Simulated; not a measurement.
Run this with the DFT code, driven from Python and show what comes out.

The script reads `cdibr.cif`:
```cif
data_CdIBr
_cell_length_a 13.753181
_cell_length_b 13.753181
_cell_length_c 13.753181
_cell_angle_alpha 17.46115
_cell_angle_beta 17.46115
_cell_angle_gamma 17.46115
_symmetry_space_group_name_H-M 'P 1'
_symmetry_Int_Tables_number 1
loop_
_symmetry_equiv_pos_as_xyz
'x, y, z'
loop_
_atom_site_label
_atom_site_type_symbol
_atom_site_fract_x
_atom_site_fract_y
_atom_site_fract_z
Cd1 Cd    0.288029    0.288029    0.288029
Cd2 Cd    0.788148    0.788148    0.788148
I3 I    0.997669    0.997669    0.997669
I4 I    0.164492    0.164492    0.164492
Br5 Br    0.417599    0.417599    0.417599
Br6 Br    0.584063    0.584063    0.584063
```

`edit.py`:
```python
# -*- coding: utf-8 -*-
"""Keys set on an Input object, for CdIBr."""

import logging
import sys

import dft as az
from ase.io import read

logging.basicConfig(stream=sys.stdout, format="%(levelname)s %(message)s")
logger = logging.getLogger("calc")
logger.setLevel(logging.INFO)

atoms = read("cdibr.cif")
structure = az.Crystal.from_ase(atoms)

setup = (
    structure.calculation()
    .functional("lda")
    .kpoints(6)  # sampling of the Brillouin zone
    .occupations("fixed")  # no smearing
    .band_table()
)
typed = setup.input()
rows = []
for value in [2, 6, 12]:
    edited = typed.set(az.key.scf.n_extra_bands, value)
    summary = az.Session.from_dict(edited).plan().execute().report
    rows.append((value, summary["free_energy_ev"], summary["n_iterations"], len(summary["eigenvalues_ev"][0]) if "eigenvalues_ev" in summary else 0))
logger.info("   extra bands            F eV      iterations    bands listed")
for row in rows:
    logger.info(f"{str(row[0]):>14s}  {row[1]:14.5f}  {row[2]:14d}  {row[3]:14d}")
```

```console
$ python edit.py
DeckWarning: basis.ecutwfc = 420 eV, auto-derived from the records' recommended cutoffs: set by Cd (normal level)
INFO    extra bands            F eV      iterations    bands listed
INFO              2    -36339.02633               8              46
INFO              6    -36339.02633               8              50
INFO             12    -36339.02633               7              56
```
(Warnings from the package without file and line, repeats left out.)

Notes:
- Absolute energies stand on the zero of these potentials, so only differences at equal settings mean something. A total without «per atom» is that of the whole cell that was run.
- The structure comes from a database of computed cells and needn't be a stable or known phase.
- Timing: 62 s on 1 thread of Arm Neoverse V2, with other jobs on the host, peak memory 0.65 GiB.
